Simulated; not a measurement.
input.yaml

```yaml
crystal:
  lattice:
    - [-2.3073504283, 2.3073504283, 5.7209938172]
    - [2.3073504283, -2.3073504283, 5.7209938172]
    - [2.3073504283, 2.3073504283, -5.7209938172]
  atoms:
    - { symbol: Ba, position: [0.0, 0.0, 0.0] }
    - { symbol: Al, position: [0.25, 0.75, 0.5] }
    - { symbol: Al, position: [0.75, 0.25, 0.5] }
    - { symbol: Al, position: [0.3810104362, 0.3810104362, 0.0] }
    - { symbol: Al, position: [0.6189895638, 0.6189895638, 0.0] }
basis:
  ecutwfc: 420
kpoints:
  mp_grid: { grid: [12, 12, 12] }
hamiltonian:
  xc: pbe
scf:
  occupations: { method: gaussian, width: 0.1 }
output:
  forces: true
  stress: true
  eigenvalues: true
relax:
  adjacent_minimum: "off"
  f_tol: 0.01
  max_steps: 30
  cell: { stress_tol: 0.1, fix: [volume] }
```

Command:
```bash
dft run input.yaml --threads 2 --pin off --max-ram 5120MiB --backend cpu --events-out ev --progress --plain --runs-dir out
```

Method: DFT PBE, scalar-relativistic, plane waves, PAW.

Abridged output (iterations and final results):

```
SCF iter   1: F=—  HF=-8100.787417 eV  |F-HF|=—  |Δ(HF+E_count)|=         —  Δρ=1.23e-3  dr2=4.09e-3  ethr=1.77e-3  ⟨swp⟩=7.9  Hψ=18975  notcnv=0
SCF iter   2: F=—  HF=-8100.786828 eV  |F-HF|=—  |Δ(HF+E_count)|=   5.89e-4  Δρ=7.47e-4  dr2=1.36e-3  ethr=1.86e-5  ⟨swp⟩=2.0  Hψ=4666  notcnv=0  defer=1
SCF iter   3: F=—  HF=-8100.786578 eV  |F-HF|=—  |Δ(HF+E_count)|=   2.50e-4  Δρ=1.85e-4  dr2=9.24e-5  ethr=6.19e-6  ⟨swp⟩=2.5  Hψ=3468  notcnv=0  defer=1
SCF iter   4: F=—  HF=-8100.786573 eV  |F-HF|=—  |Δ(HF+E_count)|=   5.48e-6  Δρ=6.41e-5  dr2=8.21e-6  ethr=4.20e-7  ⟨swp⟩=2.7  Hψ=3662  notcnv=0  defer=1
SCF iter   5: F=—  HF=-8100.786573 eV  |F-HF|=—  |Δ(HF+E_count)|=   4.18e-9  Δρ=1.12e-5  dr2=3.33e-7  ethr=3.73e-8  ⟨swp⟩=2.9  Hψ=4119  notcnv=0  defer=1
SCF iter   6: F=-8100.786573 eV  HF=-8100.786573 eV  |F-HF|=8.68e-10  |Δ(HF+E_count)|=   1.35e-8  Δρ=2.85e-6  dr2=1.16e-8  ethr=4.55e-10  ⟨swp⟩=7.3  Hψ=13814  notcnv=0
SCF 1 converged in 6 iterations: F = -8100.786573 eV  dr2 = 1.16e-8
relax step   1: F+E_penalty+E_count = -8100.78657256 eV  Δ(F+E_penalty+E_count) = +0.000e0 eV  max|allowed force component| = 4.608e-2 eV/Å  Δτ_max = 0.0000 Å  P = -1.451 GPa  Ω = 121.831 Å³  fix = [volume]  reactions: volume -1.451 GPa (6 SCF iters, dr2 threshold 1.00e-7 eV, accepted)
Initial density: handed on by an earlier stage of this run
Initial wavefunctions: those handed on with the density
SCF iter   1: F=—  HF=-8100.786908 eV  |F-HF|=—  |Δ(HF+E_count)|=         —  Δρ=2.07e-4  dr2=1.68e-4  ethr=6.94e-7  ⟨swp⟩=2.0  Hψ=18864  notcnv=0
SCF iter   2: F=—  HF=-8100.786886 eV  |F-HF|=—  |Δ(HF+E_count)|=   2.20e-5  Δρ=1.24e-4  dr2=5.79e-5  ethr=6.94e-7  ⟨swp⟩=1.0  Hψ=2608  notcnv=0
SCF iter   3: F=—  HF=-8100.786877 eV  |F-HF|=—  |Δ(HF+E_count)|=   8.86e-6  Δρ=1.79e-5  dr2=1.14e-6  ethr=2.63e-7  ⟨swp⟩=2.3  Hψ=3298  notcnv=0
SCF iter   4: F=-8100.786877 eV  HF=-8100.786877 eV  |F-HF|=3.39e-9  |Δ(HF+E_count)|=   2.32e-7  Δρ=5.04e-6  dr2=4.10e-8  ethr=6.03e-10  ⟨swp⟩=6.1  Hψ=13339  notcnv=0
SCF 2 converged in 4 iterations: F = -8100.786877 eV  dr2 = 4.10e-8
relax step   2: F+E_penalty+E_count = -8100.78687703 eV  Δ(F+E_penalty+E_count) = -3.045e-4 eV  max|allowed force component| = 2.499e-2 eV/Å  Δτ_max = 0.0079 Å  P = -1.404 GPa  Ω = 121.831 Å³  energy of the carried Pulay correction = -4.498e-18 eV  fix = [volume]  reactions: volume -1.404 GPa (4 SCF iters, dr2 threshold 1.33e-7 eV, accepted)
SCF iter   1: F=—  HF=-8100.786951 eV  |F-HF|=—  |Δ(HF+E_count)|=         —  Δρ=6.99e-5  dr2=2.05e-5  ethr=8.69e-8  ⟨swp⟩=2.1  Hψ=18444  notcnv=0
SCF iter   2: F=—  HF=-8100.786953 eV  |F-HF|=—  |Δ(HF+E_count)|=   1.93e-6  Δρ=4.06e-5  dr2=6.63e-6  ethr=8.69e-8  ⟨swp⟩=1.0  Hψ=2610  notcnv=0
SCF iter   3: F=—  HF=-8100.786951 eV  |F-HF|=—  |Δ(HF+E_count)|=   1.40e-6  Δρ=5.98e-6  dr2=1.45e-7  ethr=3.01e-8  ⟨swp⟩=2.2  Hψ=3250  notcnv=0
SCF iter   4: F=-8100.786951 eV  HF=-8100.786951 eV  |F-HF|=7.75e-10  |Δ(HF+E_count)|=   3.35e-8  Δρ=1.60e-6  dr2=4.20e-9  ethr=1.77e-10  ⟨swp⟩=4.9  Hψ=10938  notcnv=0
SCF 3 converged in 4 iterations: F = -8100.786951 eV  dr2 = 4.20e-9
relax step   3: F+E_penalty+E_count = -8100.78695141 eV  Δ(F+E_penalty+E_count) = -7.438e-5 eV  max|allowed force component| = 1.304e-3 eV/Å  Δτ_max = 0.0026 Å  P = -1.418 GPa  Ω = 121.831 Å³  energy of the carried Pulay correction = -4.498e-18 eV  fix = [volume]  reactions: volume -1.418 GPa (4 SCF iters, dr2 threshold 3.90e-8 eV, accepted)
Initial wavefunctions: pseudopotential atomic-orbital guess (no wavefunctions were taken with the density)
SCF iter   1: F=—  HF=-8100.786941 eV  |F-HF|=—  |Δ(HF+E_count)|=         —  Δρ=2.29e-6  dr2=3.13e-9  ethr=5.09e-7  ⟨swp⟩=2.8  Hψ=25619  notcnv=0
SCF iter   2: F=—  HF=-8100.786946 eV  |F-HF|=—  |Δ(HF+E_count)|=   4.76e-6  Δρ=1.57e-6  dr2=3.12e-9  ethr=1.42e-11  ⟨swp⟩=3.4  Hψ=6219  notcnv=0
SCF iter   3: F=—  HF=-8100.786946 eV  |F-HF|=—  |Δ(HF+E_count)|=   1.58e-9  Δρ=9.99e-7  dr2=1.32e-9  ethr=1.42e-11  ⟨swp⟩=1.0  Hψ=2608  notcnv=0
SCF iter   4: F=-8100.786946 eV  HF=-8100.786946 eV  |F-HF|=1.09e-11  |Δ(HF+E_count)|=  8.19e-10  Δρ=1.53e-7  dr2=5.53e-11  ethr=1.00e-12  ⟨swp⟩=4.0  Hψ=12448  notcnv=0
SCF 4 converged in 4 iterations: F = -8100.786946 eV  dr2 = 5.53e-11
SCF converged after 4 iterations
Free energy (F): -8100.786946 eV
Harris-Foulkes:  -8100.786946 eV  (|F-HF|=1.09e-11)
Internal energy: -8100.781030 eV  (E = F + TS)
E sigma→0 (E₀):  -8100.783988 eV
Entropy (-TS):   -0.005916 eV (-1.183 meV/atom)
Fermi energy:    6.972449 eV
--- Per-component energies (eV) ---
  E_band       = -28.101588
  E_kinetic    = 253.710709
  E_local      = -307.360974  (includes V_loc(G=0)·N_el)
  E_nonlocal   = 99.186291
  E_hartree    = 112.235689
  E_xc         = -323.967027
  E_vxc        = -247.512353  (∫ρ·V_xc dr)
  E_paw        = -7095.397122  (= ΣΔE_a)
  E_vpaw       = -50.596585  (= ΣTr[D̂ρ^β])
  E_aug_tail   = -0.000010  (compensation charges beyond the density's cutoff)
  E_ewald      = -839.188586
  E_smearing   = -0.005916  (= −TS)
--- Forces (eV/Å), atoms counted from 1 ---
  atom   1  Ba     0.00000000     0.00000000     0.00000000
  atom   2  Al     0.00000000     0.00000000     0.00000000
  atom   3  Al     0.00000000     0.00000000     0.00000000
  atom   4  Al     0.00000000     0.00000000     0.00133080
  atom   5  Al     0.00000000     0.00000000    -0.00133080
--- Stress (GPa, compression-positive) ---
       -1.415601       0.000000       0.000000
        0.000000      -1.415601       0.000000
        0.000000       0.000000      -1.423233
  P = ⅓ Tr σ = -1.4181 GPa (-14.181 kbar)
--- Band table (eV; the first three rows and the last of 163) ---
  k-point 0: bands = ["-20.6888", "-6.0790", "-5.9014", "-5.9014", "-1.6592", "2.8917", "3.1083", "4.8243", "4.8243", "5.2911", "6.5709", "7.6536", "7.6536", "8.0225", "9.9247", "10.6949"]
  k-point 1: bands = ["-20.6873", "-6.0739", "-5.9259", "-5.9163", "-1.5453", "2.7713", "3.1919", "4.0208", "4.9235", "6.2661", "6.3447", "7.0159", "8.0609", "8.1675", "10.0876", "10.9049"]
  k-point 2: bands = ["-20.6832", "-6.0603", "-5.9850", "-5.9565", "-1.2210", "2.5267", "3.1975", "3.3472", "5.0837", "6.0220", "6.0476", "7.6012", "8.6343", "8.9103", "9.3830", "10.3730"]
  k-point 162: bands = ["-20.6883", "-6.1658", "-5.9057", "-5.9057", "-0.8886", "0.6451", "4.7207", "5.0345", "5.0345", "6.6959", "6.8448", "7.9400", "7.9400", "8.6370", "8.8199", "9.5000"]
--- Relaxed structure (3 steps of the walk, 3 accepted, 1 SCFs on fresh bases) ---
  F+E_penalty+E_count = -8100.78694617 eV   max|allowed force component| = 1.331e-3 eV/Å   (the final SCF, on the basis selected at the relaxed cell)
  cell:  # Å, volume = 121.8312 Å³
    - [-2.30965774, 2.30965774, 5.70956915]
    - [2.30965774, -2.30965774, 5.70956915]
    - [2.30965774, 2.30965774, -5.70956915]
  atoms:
    - { symbol: Ba, position: [0.0, 0.0, 0.0] }
    - { symbol: Al, position: [0.24999999, 0.75000000, 0.50000000] }
    - { symbol: Al, position: [0.75000000, 0.24999999, 0.50000000] }
    - { symbol: Al, position: [0.38054573, 0.38054573, 0.0] }
    - { symbol: Al, position: [0.61945426, 0.61945426, 0.0] }
```

The relaxation met its thresholds.

Time: 38 s on 2 threads of Arm Neoverse V1, with other jobs on the host, peak memory 0.59 GiB.